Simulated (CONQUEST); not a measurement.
## GaAs under changes of volume

One of the cells (22.590 Å³/atom); the others are scaled copies at fixed shape and fractional positions:

```
As Ga
1.0
     3.99777    0.00000    0.00000
     0.00000    3.99777    0.00000
     0.00000    0.00000    5.65370
As Ga
2 2
Direct
  0.00000 0.50000 0.25000
  0.50000 0.00000 0.75000
  0.00000 0.00000 0.00000
  0.50000 0.50000 0.50000
```

- Program: CONQUEST 1.3
- Functional: PBE
- Potentials or basis: PseudoDojo NC PBE, DZ, grid of 40 × 40 × 60 points
- k mesh: 7 × 7 × 5
- Occupations: fermi-dirac, width 0.05 eV
- Spin: no spin polarisation

| volume (Å³/atom) | energy over the lowest point (meV/atom) | pressure (GPa) | gap on the mesh (eV) |
| --- | --- | --- | --- |
| 21.234 | ? | ? | ? |
| 21.686 | 52.58 | 8.1 | 0.82 |
| 22.138 | 32.72 | 6.0 | 0.65 |
| 22.590 | 18.71 | 4.1 | 0.49 |
| 23.041 | 8.97 | 2.9 | 0.33 |
| 23.493 | 2.64 | 1.7 | 0.19 |
| 23.945 | 0.00 | 0.3 | none |

Task: What does the run at 21.234 Å³/atom give?

Result: Energy over the lowest point 78.32 meV/atom; pressure 10.1 GPa; gap on the mesh 0.99 eV.

Worked out: A Birch-Murnaghan fit of order 3 (a polynomial in V^(-2/3)) to the other rows has its minimum at 24.23 Å³/atom, just outside them, with B0 = V·E''(V) = 43 GPa (rough, since the energies scatter). It gives 78.55 meV/atom at 21.234 Å³/atom, against the run's 78.32, and -dE/dV = 10.5 GPa, against 10.1.

Energies are extrapolated to zero smearing.

Caveats: the atomic basis is small; the basis of atomic orbitals isn't converged, which shifts pressures, moduli and gaps; an odd mesh through Γ misses points on the zone boundary, where band edges often lie (some runs); the run breaks the cell's symmetry a little (some runs). Spin-orbit coupling on As, Ga is left out.

A gap of «none» marks a metal or a gap under the smearing width.

Timing: 7 timed runs behind this (PBE equation of state) took 33 to 38 s of wall time each (median 34 s), on one thread of Intel Xeon Platinum 8488C (Sapphire Rapids). Launch command: `Conquest`. The hosts were shared with other jobs, which can slow a run.
